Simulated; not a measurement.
A (211) slab of Al (Fm-3m (No. 225)), 14 planes, outer planes Al (top) and Al (bottom), with 14 atoms (Al14) in a surface cell of A = 19.996 Å², as cut from the bulk:

```xyz
14
Lattice="2.8572 0.0000 0.0000 0.0000 6.9986 0.0000 0.0000 0.0000 25.7223" Properties=species:S:1:pos:R:3 pbc="T T T"
Al    1.4286    4.6657    7.5000
Al    0.0000    2.3329    8.3248
Al    1.4286    0.0000    9.1496
Al    0.0000    4.6657    9.9744
Al    1.4286    2.3329   10.7992
Al    0.0000    0.0000   11.6239
Al    1.4286    4.6657   12.4487
Al    0.0000    2.3329   13.2735
Al    1.4286    0.0000   14.0983
Al    0.0000    4.6657   14.9231
Al    1.4286    2.3329   15.7479
Al    0.0000    0.0000   16.5727
Al    1.4286    4.6657   17.3975
Al    0.0000    2.3329   18.2223
```

These are results of DFT PBE, scalar-relativistic, plane waves, PAW, not measurements. Cutoff 420 eV; k points 12×5×1 on the computed 14-atom cell (Γ-centred); Gaussian smearing, width 0.10 eV; no spin polarisation. The cell repeats along c with a dipole correction in the vacuum.

Against the same 14 atoms in the bulk, the slab as cut lies 2.421 eV higher and the relaxed slab 2.388 eV higher.

Q: Work out the surface energy before and after relaxation.

A: The slab has two faces, so γ = (E_slab − N·E_bulk)/(2A), the mean of both. As cut: 2.421/(2 × 19.996) = 0.0605 eV/Å², and 1 eV/Å² = 16.02 J/m², so γ = 0.97 J/m². Relaxed: 2.388/(2 × 19.996) = 0.0597 eV/Å² = 0.96 J/m². Relaxation recovers 1.4 % of the cost of cutting.

Q: A cut through this plane breaks about 10 nearest-neighbour bonds a surface cell. What does each broken bond cost, before relaxation?

A: One cut makes two faces and costs 2γA = 2.421 eV, shared by 10 bonds: 0.24 eV a bond. In a metal this is less than the cohesive energy a bond, since the bonds that remain at the surface strengthen.

Q: What is the ideal work of this cut, per area?

A: Griffith's ideal work is 2γ: 1.94 J/m² if the new faces stay rigid, 1.91 J/m² if they relax. One thickness was run, 14 planes, so γ can still shift with it.

Cutting the crystal accounts for nearly all of the surface energy, and relaxation lowers it only from 0.97 to 0.96 J/m². This face is stepped, with narrow close-packed terraces, so its edge atoms lose more neighbours than the terrace atoms do. Even so, the cost of 0.24 eV per broken bond is modest because aluminium's bonding is delocalised and largely non-directional. The sp electrons redistribute around the under-coordinated atoms and strengthen their remaining bonds, whereas a covalent solid would be left with directional dangling bonds. This electronic response is already present in the rigid slab, which probably explains why moving the ions gains so little more. The small energy gain does not by itself mean small displacements, since soft interlayer motions can cost or recover little energy.

The work of 1.91 J/m² is the thermodynamic minimum for separation, not aluminium's fracture energy, which in the ductile metal is dominated by dislocation plasticity. Without a flat close-packed face for comparison, the energy of the steps themselves cannot be isolated.

Run times: 5 of the runs behind this took 1.9 s to 2.4 min of wall time each (median 8.9 s), on 1 to 2 threads of Arm Neoverse V1 (where recorded). Of these: PBE cell relaxation, 2.4 s on 2 threads; PBE single point (2 runs), 8.9 to 59 s each on one thread; PBE relaxation (14 atoms), 2.4 min on one thread. Launch command of the longest: `dft run input.yaml --threads 1 --pin off --max-ram 2560MiB --backend cpu --events-out ev --progress --plain --runs-dir out`. The times give a sense of scale, and aren't a controlled comparison. Some hosts were shared, so the times are rough. The program was a development build.
